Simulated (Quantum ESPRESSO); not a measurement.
# CdO2 (P-3m1) in Quantum ESPRESSO: a series of runs

Runs on CdO2. Level: PBEsol. Tasks: relaxation of cell and atoms.

All numbers are computed with Quantum ESPRESSO 7.5; they aren't measurements. Logs are shortened: lines on timing, memory, paths and dates and some standing lists are left out, and cuts for length are marked.

## 1. The structure

Symmetry: P-3m1, No. 164, trigonal system. Conventional cell: a = 3.476 Å, b = 3.476 Å, c = 4.148 Å, α = 90.00°, β = 90.00°, γ = 120.00°. Cd (site symmetry -3m) is surrounded by 6 O at 2.25 Å. O (site symmetry 3m) is surrounded by 3 Cd at 2.25 Å.

The cell comes from a database or a generator and needn't be the stable form of this composition.

## 2. Relaxation of cell and atoms, PBEsol, target pressure 5 GPa, at which the enthalpy is minimised

pw.in

```
&CONTROL
  calculation = 'vc-relax'
  prefix = 'pwscf'
  outdir = './tmp'
  pseudo_dir = './pseudo'
  tprnfor = .true.
  tstress = .true.
  disk_io = 'low'
  nstep = 40
  forc_conv_thr = 0.0004
  etot_conv_thr = 1d-05
/
&SYSTEM
  ibrav = 0
  A = 3.47622958
  nat = 3
  ntyp = 2
  ecutwfc = 52
  ecutrho = 414
  nbnd = 19
  occupations = 'smearing'
  smearing = 'fd'
  degauss = 0.00367493
/
&ELECTRONS
  conv_thr = 6d-10
  electron_maxstep = 120
  mixing_beta = 0.5
/
&IONS
  ion_dynamics = 'bfgs'
/
&CELL
  cell_dynamics = 'bfgs'
  press = 50
  press_conv_thr = 0.3
/
ATOMIC_SPECIES
Cd   112.4140 cd_pbesol_v1.uspp.F.UPF
O     15.9990 o_pbesol_v1.2.uspp.F.UPF
CELL_PARAMETERS alat
   0.9999999989    0.0000000000    0.0000000000
  -0.4999999995    0.8660254028    0.0000000000
   0.0000000000    0.0000000000    1.1932687139
ATOMIC_POSITIONS alat
Cd     0.0000000000    0.0000000000    0.0000000000
O     -0.0000000001    0.5773502686    0.2914188920
O      0.4999999995    0.2886751342    0.9018498218
K_POINTS automatic
9 9 7 0 0 0
```

Potentials or basis: GBRV 1.5 PBEsol.

Launch:

```
$ OMP_NUM_THREADS=1 mpirun -n 2 pw.x -nk 2 -in pw.in > pw.out
```

pw.out:

```text
This program is part of the open-source Quantum ESPRESSO suite
     for quantum simulation of materials; please cite
[... 13 lines left out ...]
     --------------------
     sticks:   dense  smooth     PW     G-vecs:    dense   smooth      PW
     Sum        1237     613    187                41619    14819    2473

     Using Slab Decomposition

     bravais-lattice index     =            0
     lattice parameter (alat)  =       6.5691  a.u.
     unit-cell volume          =     292.9482 (a.u.)^3
     number of atoms/cell      =            3
     number of atomic types    =            2
     number of electrons       =        24.00
     number of Kohn-Sham states=           19
     kinetic-energy cutoff     =      52.0000  Ry
     charge density cutoff     =     414.0000  Ry
     scf convergence threshold =      6.0E-10
     mixing beta               =       0.5000
     number of iterations used =            8  plain     mixing
     energy convergence thresh.=      1.0E-05
     force convergence thresh. =      4.0E-04
     press convergence thresh. =      3.0E-01
     Exchange-correlation= SLA  PW   PSX  PSC
                           (   1   4  10   8   0   0   0)
     nstep                     =           40

     celldm(1)=   6.569122  celldm(2)=   0.000000  celldm(3)=   0.000000
     celldm(4)=   0.000000  celldm(5)=   0.000000  celldm(6)=   0.000000

     crystal axes: (cart. coord. in units of alat)
               a(1) = (   1.000000   0.000000   0.000000 )
               a(2) = (  -0.500000   0.866025   0.000000 )
               a(3) = (   0.000000   0.000000   1.193269 )

     reciprocal axes: (cart. coord. in units 2 pi/alat)
               b(1) = (  1.000000  0.577350 -0.000000 )
               b(2) = (  0.000000  1.154701  0.000000 )
               b(3) = (  0.000000 -0.000000  0.838034 )

     PseudoPot. # 1 for Cd read from file:
     cd_pbesol_v1.uspp.F.UPF
     Pseudo is Ultrasoft + core correction, Zval = 12.0
     Generated by new atomic code, or converted to UPF format
     Using radial grid of  889 points,  6 beta functions with:
                l(1) =   0
                l(2) =   0
                l(3) =   1
                l(4) =   1
                l(5) =   2
                l(6) =   2
     Q(r) pseudized with  6 coefficients,  rinner =    1.000   1.000   1.000
                                                       1.000   1.000

     PseudoPot. # 2 for O  read from file:
     o_pbesol_v1.2.uspp.F.UPF
     Pseudo is Ultrasoft + core correction, Zval =  6.0
     Generated by new atomic code, or converted to UPF format
     Using radial grid of  737 points,  5 beta functions with:
                l(1) =   0
                l(2) =   0
                l(3) =   1
                l(4) =   1
                l(5) =   2
     Q(r) pseudized with  8 coefficients,  rinner =    0.900   0.900   0.900
                                                       0.900   0.900

     atomic species   valence    mass     pseudopotential
     Cd               12.00   112.41400     Cd( 1.00)
     O                 6.00    15.99900     O ( 1.00)

     12 Sym. Ops., with inversion, found

   Cartesian axes

     site n.     atom                  positions (alat units)
         1        Cd     tau(   1) = (   0.0000000   0.0000000   0.0000000  )
         2        O      tau(   2) = (  -0.0000000   0.5773503   0.2914189  )
         3        O      tau(   3) = (   0.5000000   0.2886751   0.9018498  )

     number of k points=    69  Fermi-Dirac smearing, width (Ry)=  0.0037
                       cart. coord. in units 2pi/alat
        k(    1) = (   0.0000000   0.0000000   0.0000000), wk =   0.0035273
        k(    2) = (   0.0000000   0.0000000   0.1197192), wk =   0.0070547
        k(    3) = (   0.0000000   0.0000000   0.2394383), wk =   0.0070547
        k(    4) = (   0.0000000   0.0000000   0.3591575), wk =   0.0070547
        k(    5) = (   0.0000000   0.1283001   0.0000000), wk =   0.0211640
        k(    6) = (   0.0000000   0.1283001   0.1197192), wk =   0.0211640
[... 61 lines left out ...]
        k(   68) = (  -0.2222222   0.5132002  -0.2394383), wk =   0.0423280
        k(   69) = (  -0.2222222   0.5132002  -0.3591575), wk =   0.0423280

     Dense  grid:    41619 G-vectors     FFT dimensions: (  45,  45,  54)

     Smooth grid:    14819 G-vectors     FFT dimensions: (  32,  32,  36)

     Initial potential from superposition of free atoms

     starting charge      23.5000, renormalised to      24.0000

     negative rho (up, down):  2.104E-02 0.000E+00
     Starting wfcs are   17 randomized atomic wfcs +    2 random wfcs

     Self-consistent Calculation

     iteration #  1     ecut=    52.00 Ry     beta= 0.50
     Davidson diagonalization with overlap
     ethr =  1.00E-02,  avg # of iterations =  5.3

     negative rho (up, down):  2.025E-02 0.000E+00

     total energy              =    -178.50211054 Ry
     estimated scf accuracy    <       0.26864876 Ry

     iteration #  2     ecut=    52.00 Ry     beta= 0.50
     Davidson diagonalization with overlap
     ethr =  1.12E-03,  avg # of iterations =  2.1

     negative rho (up, down):  2.081E-02 0.000E+00

     total energy              =    -178.59588606 Ry
     estimated scf accuracy    <       0.22235478 Ry
[... 55 lines left out ...]
     iteration #  9     ecut=    52.00 Ry     beta= 0.50
     Davidson diagonalization with overlap
     ethr =  4.08E-10,  avg # of iterations =  2.4

     negative rho (up, down):  2.111E-02 0.000E+00

     total energy              =    -178.62657071 Ry
     estimated scf accuracy    <          3.4E-09 Ry

     iteration # 10     ecut=    52.00 Ry     beta= 0.50
     Davidson diagonalization with overlap
     ethr =  1.42E-11,  avg # of iterations =  4.5

     negative rho (up, down):  2.111E-02 0.000E+00

     End of self-consistent calculation

          k = 0.0000 0.0000 0.0000 (  1847 PWs)   bands (ev):

   -12.3191 -10.8795  -2.4899  -2.4899  -2.1273  -1.5134  -1.5134   2.5683
     3.7854   3.7854   4.7072   4.7072   4.7821   7.9623  13.1027  18.2484
    18.2484  19.2840  23.0027

          k = 0.0000 0.0000 0.1197 (  1854 PWs)   bands (ev):

   -12.2673 -10.9439  -2.4867  -2.4867  -2.0753  -1.5174  -1.5174   2.5882
     3.7353   3.7353   4.4761   4.7671   4.7671   8.3381  12.9328  18.2674
    18.2674  19.3757  23.0839

          k = 0.0000 0.0000 0.2394 (  1824 PWs)   bands (ev):

   -12.1282 -11.1110  -2.4797  -2.4797  -1.9527  -1.5257  -1.5257   2.6696
     3.6392   3.6392   3.8667   4.8854   4.8854   9.1626  12.4013  18.3242
    18.3242  19.8951  22.8384
[... 385 lines left out ...]
          k =-0.2222 0.5132-0.2394 (  1850 PWs)   bands (ev):

   -11.4832 -11.4071  -2.0128  -1.9184  -1.5712  -1.4134  -1.3535   1.1415
     2.0813   2.6100   3.4020   4.5527   5.0127  12.2341  14.4460  15.3397
    16.8390  19.1578  20.5087

          k =-0.2222 0.5132-0.3592 (  1849 PWs)   bands (ev):

   -11.4417 -11.4360  -2.0225  -1.9551  -1.5479  -1.4063  -1.3437   1.3692
     1.8947   2.4428   3.1508   4.8458   5.1241  12.4312  13.7109  15.6535
    17.1665  18.5102  19.9767

     the Fermi energy is     4.7603 ev

!    total energy              =    -178.62657071 Ry
     estimated scf accuracy    <          3.2E-10 Ry
     smearing contrib. (-TS)   =      -0.00292629 Ry
     internal energy E=F+TS    =    -178.62364442 Ry

     The total energy is F=E-TS. E is the sum of the following terms:
     one-electron contribution =     -48.08653107 Ry
     hartree contribution      =      42.29718548 Ry
     xc contribution           =     -52.94370812 Ry
     ewald contribution        =    -119.89059071 Ry

     convergence has been achieved in  10 iterations

     negative rho (up, down):  2.111E-02 0.000E+00

     Forces acting on atoms (cartesian axes, Ry/au):

     atom    1 type  1   force =     0.00000000    0.00000000    0.00000000
     atom    2 type  2   force =     0.00000000    0.00000000   -0.01060972
     atom    3 type  2   force =    -0.00000000   -0.00000000    0.01060972

     Total force =     0.015004     Total SCF correction =     0.000005

     Computing stress (Cartesian axis) and pressure

     negative rho (up, down):  2.111E-02 0.000E+00
          total   stress  (Ry/bohr**3)                   (kbar)     P=     -107.89
  -0.00077101  -0.00000000  -0.00000000         -113.42       -0.00       -0.00
  -0.00000000  -0.00077101  -0.00000000           -0.00     -113.42       -0.00
   0.00000000   0.00000000  -0.00065832            0.00        0.00      -96.84

     BFGS Geometry Optimization
     Energy error            =      2.8E-02 Ry
     Gradient error          =      1.1E-02 Ry/Bohr
     Cell gradient error     =      1.6E+02 kbar

     number of scf cycles    =   1
     number of bfgs steps    =   0

     enthalpy           new  =    -178.5269996406 Ry

     new trust radius        =       0.0950694110 bohr
     new conv_thr            =       0.0000000006 Ry

     new unit-cell volume =    269.99218 a.u.^3 (    40.00871 Ang^3 )
     density =      5.99374 g/cm^3

CELL_PARAMETERS (alat=  6.56912185)
   0.972227473  -0.000000000   0.000000000
  -0.486113736   0.841973689   0.000000000
  -0.000000000  -0.000000000   1.163490435

ATOMIC_POSITIONS (alat)
Cd               0.0000000000        0.0000000000        0.0000000000
O               -0.0000000001        0.5613157930        0.2825716856
O                0.4861137363        0.2806578964        0.8809187488

     NEW-OLD atomic charge density approx. for the potential
     New effective cutoffs (rho, wfc):  437.59   55.01

     negative rho (up, down):  2.058E-02 0.000E+00

     Self-consistent Calculation

[... 97 further cycles ...]
     iteration #  2     ecut=    52.00 Ry     beta= 0.50
     Davidson diagonalization with overlap
     ethr =  1.05E-03,  avg # of iterations =  2.0

     negative rho (up, down):  2.054E-02 0.000E+00

     total energy              =    -178.62158328 Ry
     estimated scf accuracy    <       0.16504185 Ry

     iteration #  3     ecut=    52.00 Ry     beta= 0.50
     Davidson diagonalization with overlap
     ethr =  6.88E-04,  avg # of iterations =  1.2

     negative rho (up, down):  2.079E-02 0.000E+00

     total energy              =    -178.64499901 Ry
     estimated scf accuracy    <       0.00340424 Ry

     iteration #  4     ecut=    52.00 Ry     beta= 0.50
     Davidson diagonalization with overlap
     ethr =  1.42E-05,  avg # of iterations =  2.4
[... 51 lines left out ...]
     iteration # 10     ecut=    52.00 Ry     beta= 0.50
     Davidson diagonalization with overlap
     ethr =  8.15E-13,  avg # of iterations =  3.1

     negative rho (up, down):  2.081E-02 0.000E+00

     total energy              =    -178.64582126 Ry
     estimated scf accuracy    <          9.7E-12 Ry

     iteration # 11     ecut=    52.00 Ry     beta= 0.50
     Davidson diagonalization with overlap
     ethr =  1.00E-13,  avg # of iterations =  3.0

     negative rho (up, down):  2.081E-02 0.000E+00

     End of self-consistent calculation

          k = 0.0000 0.0000 0.0000 (  1461 PWs)   bands (ev):

    -9.8040  -7.0218   0.7591   0.7591   0.9571   2.1153   2.1153   6.1278
     7.5131   7.5131   8.1451   8.1451   8.6407  12.2424  17.8104  22.7378
    22.7378  25.6014  30.1595

          k =-0.0000-0.0000 0.1420 (  1443 PWs)   bands (ev):

    -9.6846  -7.1784   0.7790   0.7790   1.0951   2.0911   2.0911   6.0772
     7.2387   7.2387   8.1638   8.4526   8.4526  12.7906  17.8599  22.7765
    22.7765  25.2302  29.0672

          k =-0.0000-0.0000 0.2840 (  1425 PWs)   bands (ev):

    -9.3443  -7.6006   0.8215   0.8215   1.4334   2.0421   2.0421   6.0050
     6.8796   6.8796   7.2541   8.8830   8.8830  13.9538  17.5780  22.9231
    22.9231  25.1588  27.4880

          k =-0.0000-0.0000 0.4259 (  1420 PWs)   bands (ev):

    -8.8507  -8.1585   0.8536   0.8536   1.7436   2.0083   2.0083   6.0731
     6.4809   6.6655   6.6655   9.1518   9.1518  15.2796  16.6009  23.1389
    23.1389  25.9811  26.4295

          k =-0.0000 0.1341-0.0000 (  1453 PWs)   bands (ev):

    -9.7019  -7.1224   0.8443   0.9375   1.0501   2.0748   2.0968   6.0714
     6.7583   7.0891   7.8929   8.4714   8.9668  12.8431  18.2096  21.7432
    22.9820  26.1578  28.3245

          k =-0.0000 0.1341 0.1420 (  1447 PWs)   bands (ev):

    -9.5899  -7.2548   0.8274   0.8744   1.2547   2.0299   2.0854   5.8704
     6.5526   7.4942   8.0582   8.3384   8.6011  13.2790  18.2038  21.6678
    23.2530  25.4015  28.2760

          k =-0.0000 0.1341 0.2840 (  1426 PWs)   bands (ev):
[... 365 lines left out ...]
          k =-0.2323 0.5365-0.2840 (  1435 PWs)   bands (ev):

    -8.3939  -8.1018   1.2085   1.4448   1.9383   2.2094   2.3141   4.0456
     5.1714   5.7801   7.1670   8.3864   9.2685  16.6955  19.3861  19.8861
    21.4111  25.1922  27.4836

          k =-0.2323 0.5365-0.4259 (  1431 PWs)   bands (ev):

    -8.3553  -8.0747   1.1303   1.3256   1.9972   2.3061   2.3111   4.4953
     4.9536   5.6473   6.3277   8.9593   9.4110  17.1077  18.0334  20.3006
    21.7059  25.0474  26.9761

     the Fermi energy is     8.7683 ev

!    total energy              =    -178.64582126 Ry
     estimated scf accuracy    <          2.0E-12 Ry
     smearing contrib. (-TS)   =      -0.00151571 Ry
     internal energy E=F+TS    =    -178.64430555 Ry

     The total energy is F=E-TS. E is the sum of the following terms:
     one-electron contribution =     -21.25507424 Ry
     hartree contribution      =      32.03038639 Ry
     xc contribution           =     -53.18354847 Ry
     ewald contribution        =    -136.23606924 Ry

     convergence has been achieved in  11 iterations

     negative rho (up, down):  2.081E-02 0.000E+00

     Forces acting on atoms (cartesian axes, Ry/au):

     atom    1 type  1   force =     0.00000000   -0.00000000    0.00000000
     atom    2 type  2   force =     0.00000000    0.00000000   -0.00004164
     atom    3 type  2   force =    -0.00000000   -0.00000000    0.00004164

     Total force =     0.000059     Total SCF correction =     0.000002

     Computing stress (Cartesian axis) and pressure

     negative rho (up, down):  2.081E-02 0.000E+00
          total   stress  (Ry/bohr**3)                   (kbar)     P=       48.02
   0.00034151   0.00000000   0.00000000           50.24        0.00        0.00
   0.00000000   0.00034151   0.00000000            0.00       50.24        0.00
  -0.00000000  -0.00000000   0.00029629           -0.00       -0.00       43.59

=------------------------------------------------------------------------------=
   JOB DONE.
=------------------------------------------------------------------------------=
```

It took 2.5 min on 2 MPI ranks of Intel Xeon 6975P-C (Granite Rapids), shared host; peak memory 0.42 GiB.

What came out:

| Quantity | Value |
| --- | --- |
| Free energy | -2430.6002 eV |
| Relaxed volume | 11.16 Å³/atom |
| Relaxed cell | a = 3.325 Å, b = 3.325 Å, c = 3.498 Å, α = 90.00°, β = 90.00°, γ = 120.00° |
| Space group after relaxing (to 0.05 Å) | P-3m1 (No. 164) |
| Energy change on relaxing (the enthalpy is what falls) | -106.5 meV/atom |
| Ionic steps | 16 |
| Pressure after relaxing | 4.8 GPa |
| Band gap on the k mesh | none (metal or under the smearing width) |

The path:
```
step  energy change (eV)  largest force (eV/Å)  pressure (GPa)  volume (Å³)
   1              0.0000                0.2728          -10.79        43.41
   2             -0.1652                0.2056           -4.10        40.01
   3             -0.1366                0.9515            9.08        35.97
   4             -0.1943                0.7702            5.49        36.45
   5             -0.2338                0.6863            4.06        36.31
   6             -0.2733                0.6039            3.30        35.89
   7             -0.3124                0.4685            3.18        35.10
   8             -0.3223                0.1954            4.50        33.79
   9             -0.3146                0.1012            5.07        33.45
  10             -0.3155                0.0755            5.02        33.45
  11             -0.3169                0.0573            4.97        33.46
  12             -0.3184                0.0344            4.93        33.48
  13             -0.3197                0.0037            4.91        33.50
  14             -0.3198                0.0031            4.95        33.50
  15             -0.3197                0.0018            4.97        33.49
  16             -0.3195                0.0000            5.00        33.49
```

Final structure:
```xyz
3
Lattice="3.3251 0.0000 0.0000 -1.6625 2.8796 0.0000 0.0000 0.0000 3.4978" Properties=species:S:1:pos:R:3 pbc="T T T"
Cd    0.0000    0.0000    0.0000
O     0.0000    1.9197    1.0146
O     1.6625    0.9599    2.4831
```

Caveat: the volume moved by over 15 % at a fixed basis, so the end points are rough.

## 3. Relaxation of cell and atoms, PBEsol, target pressure 10 GPa, at which the enthalpy is minimised

pw.in: that of step 2 with these lines changed.

```diff
@@ -34,3 +34,3 @@
   cell_dynamics = 'bfgs'
-  press = 50
+  press = 100
   press_conv_thr = 0.3
```

Potentials or basis: GBRV 1.5 PBEsol.

Launch:

```
$ OMP_NUM_THREADS=1 mpirun -n 2 pw.x -nk 2 -in pw.in > pw.out
```

Wall time 2.3 min (2 MPI ranks of Intel Xeon 6975P-C (Granite Rapids), shared host); peak memory 0.36 GiB.

It converged, with:

```
Free energy                                            : -2430.5416 eV
Relaxed volume                                         : 10.77 Å³/atom
Relaxed cell                                           : a = 3.305 Å, b = 3.305 Å, c = 3.416 Å, α = 90.00°, β = 90.00°, γ = 120.00°
Space group after relaxing (to 0.05 Å)                 : P-3m1 (No. 164)
Energy change on relaxing (the enthalpy is what falls) : -88.4 meV/atom
Ionic steps                                            : 14
Pressure after relaxing                                : 9.7 GPa
Largest force after relaxing                           : 0.003 eV/Å
Band gap on the k mesh                                 : none (metal or under the smearing width)
```

Forces in eV/Å, atoms in the order of the input:
```
Cd   0.000  0.000  0.000
O    0.000  0.000 -0.003
O    0.000  0.000  0.003
```

Stress tensor (GPa, compression positive):
```
9.91 0.00 0.00
0.00 9.91 0.00
0.00 0.00 9.21
```

Step by step:
```csv
step,energy change (eV),largest force (eV/Å),pressure (GPa),volume (Å³)
1,0.0000,0.2728,-10.79,43.41
2,-0.1829,0.3794,-1.29,38.97
3,-0.0365,1.3037,16.49,34.43
4,-0.1486,1.0429,11.20,34.98
5,-0.2063,0.9207,9.49,34.78
6,-0.2543,0.7807,8.81,34.24
7,-0.2823,0.5262,9.24,33.28
8,-0.2331,0.0927,11.57,31.91
9,-0.2586,0.1281,10.29,32.27
10,-0.2661,0.0991,9.78,32.37
11,-0.2727,0.0189,9.24,32.45
12,-0.2704,0.0076,9.44,32.40
13,-0.2663,0.0106,9.84,32.33
14,-0.2652,0.0031,9.99,32.32
```

Final structure:
```
Cd O
1.0
     3.30494    0.00000    0.00000
    -1.65247    2.86217    0.00000
     0.00000    0.00000    3.41636
Cd O
1 2
Direct
  0.00000 0.00000 0.00000
  0.33333 0.66667 0.29477
  0.66667 0.33333 0.70523
```

Levels at points of the mesh, in eV from the Fermi level:
| k point | band 10 | band 11 | band 12 | band 13 | band 14 | band 15 |
| --- | --- | --- | --- | --- | --- | --- |
| (0.00, 0.00, 0.00) | -1.32 | -0.73 | -0.73 | -0.19 | 3.56 | 9.18 |

Caveat: the volume moved by over 15 % at a fixed basis, so the end points are rough.

(Part 1 of 2 ends here.)
